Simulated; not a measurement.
# How stiff is this cell of Mo2N?

Cell: a structure deposited in the COD, its atoms then relaxed with PBE in this cell.

```yaml
crystal:
  lattice:
    - [-2.10000, 2.10000, 4.00000]
    - [2.10000, -2.10000, 4.00000]
    - [2.10000, 2.10000, -4.00000]
  atoms:
    - { symbol: Mo, position: [0.26103, 0.26103, 0.00000] }
    - { symbol: Mo, position: [0.01103, 0.51103, 0.50000] }
    - { symbol: Mo, position: [0.48897, 0.98897, 0.50000] }
    - { symbol: Mo, position: [0.73897, 0.73897, 0.00000] }
    - { symbol: N, position: [0.00000, 0.00000, 0.00000] }
    - { symbol: N, position: [0.75000, 0.25000, 0.50000] }
```

Atom numbers follow the list; atoms alike are taken as one site, whose name carries the number of the first.

Level of theory: DFT, PBE, plane waves and PAW, scalar-relativistic, 420 eV cutoff, Γ-centred 16×16×16 k-points, Fermi–Dirac smearing 0.05 eV.

The cell is stretched along z (the third Cartesian axis of the run's cell), x and y held, and the ions relax again each time. Tension counts as positive.

```
strain along z (%)  stress along z (GPa)  stress along x (GPa)
                -3                 -21.4                 -18.6
                -2                 -16.3                 -15.8
                -1                     ?                     ?
                 0                  -7.0                 -10.7
                +1                  -2.8                  -8.4
                +2                   1.2                  -6.3
                +3                   5.0                  -4.4
```

(1) Estimate the row at -1 % from the others.

Answers

(1) stress along z (GPa): -11.5; stress along x (GPa): -13.2. Worked: parabolas through the other 6 rows give -11.6 and -13.2 GPa at -1 %. Their slopes at zero strain are 439 GPa (the stiffness along z) and 237 GPa (the coupling of z to x). They hold at this cell, where the calculated pressure is 9.5 GPa, and with no gap in the run.

All values belong to this cell and structure model.

Run times: 7 timed runs behind this (inputs of 6 atoms) took 98 s to 2.2 min of wall time each (median 1.9 min), on one thread of Intel Xeon 6975P-C (Granite Rapids). Launch command: `dft run input.yaml --threads 1 --pin off --max-ram 3072MiB --backend cpu --events-out ev --progress --plain --runs-dir out`. The hosts were shared, and the program was a development build.
